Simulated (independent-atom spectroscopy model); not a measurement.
# Photoelectron survey of Zn₁₃Fe

Material: Zn₁₃Fe, density 7.328 g/cm³ (from a cell in the Crystallography Open Database). Simulated without chemical shifts from Dirac-Slater cross sections, dipole angular factors and TPP-2M paths; analyser transmission is flat. The TPP-2M gap parameter is set to 0, which shortens the paths if the solid is an insulator. Listed are full shells bound by more than 14 eV, with kinetic energy above 150 eV and area above 1 % of the strongest (a doublet is listed only if both partners pass the cuts on binding and kinetic energy, and then whole if its stronger partner passes 1 %); Auger lines and the 2s levels of N, O and F are left out, and shallow levels are bands in real solids.

Conditions: photon energy 1253.6 eV, 90° between source and analyser.

```csv
binding energy (eV),assignment,relative intensity
52.7,Fe 3p,2.1
88.6,Zn 3p3/2,30.0
91.4,Zn 3p1/2,15.5
139.8,Zn 3s,16.0
706.8,Fe 2p3/2,7.7
719.9,Fe 2p1/2,3.9
844.6,Fe 2s,2.6
1021.8,Zn 2p3/2,100.0
1044.9,Zn 2p1/2,48.2
```
